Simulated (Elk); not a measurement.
Here is an Elk 11.2.3 (patched build) calculation.

File run.py:

```python
from ase import Atoms
from dftd3.ase import DFTD3
from dftd4.ase import DFTD4
from ase.calculators.elk import ELK, ElkProfile

atoms = Atoms(['Sn'],
              cell=[[-2.0291894110, 2.0291894110, 1.6607599896],
                    [2.0291894110, -2.0291894110, 1.6607599896],
                    [2.0291894110, 2.0291894110, -1.6607599896]],
              scaled_positions=[[0.0000000000, 0.0000000000, 0.0000000000]],
              pbc=True)
params = {
    'tasks': [[0]],
    'xctype': [100, 117, 130],
    'ngridk': [10, 10, 10],
    'rgkmax': 10.0,
    'gmaxvr': 20.0,
    'lmaxapw': 10,
    'lmaxo': 8,
    'nrmtscf': 1.5,
    'nxlo': 2,
    'lorbcnd': True,
    'nempty': 8,
    'epspot': 1e-06,
    'epsengy': 1e-05,
    'maxscl': 120,
    'stype': 3,
    'swidth': 0.001837466,
    'tforce': True,
}
atoms.calc = ELK(profile=ElkProfile(command="elk", sppath="./"), directory=".", **params)
print("forces (eV/A)")
print(atoms.get_forces().round(5))
print("energy (eV)", atoms.get_potential_energy())
for name, calc in [('D3', DFTD3(method='rpbe', damping='d3zero')), ('D3(BJ)', DFTD3(method='rpbe', damping='d3bj')), ('D4', DFTD4(method='rpbe'))]:
    copy = atoms.copy()
    copy.calc = calc
    print("dispersion", name, "energy (eV)", copy.get_potential_energy())
print("Fermi level (eV)", atoms.calc.get_fermi_level())
```

Potentials or basis: APW+lo converged.

Command:

```bash
$ OMP_NUM_THREADS=4 python run.py
```

(1) Estimate the equilibrium volume.

Results:

(1) outside the volumes run.

The RPBE+D3(BJ) equation of state behind this took 3.1 min (wall time) on 4 threads of Arm Neoverse N1. The host was shared with other jobs, which can slow a run.
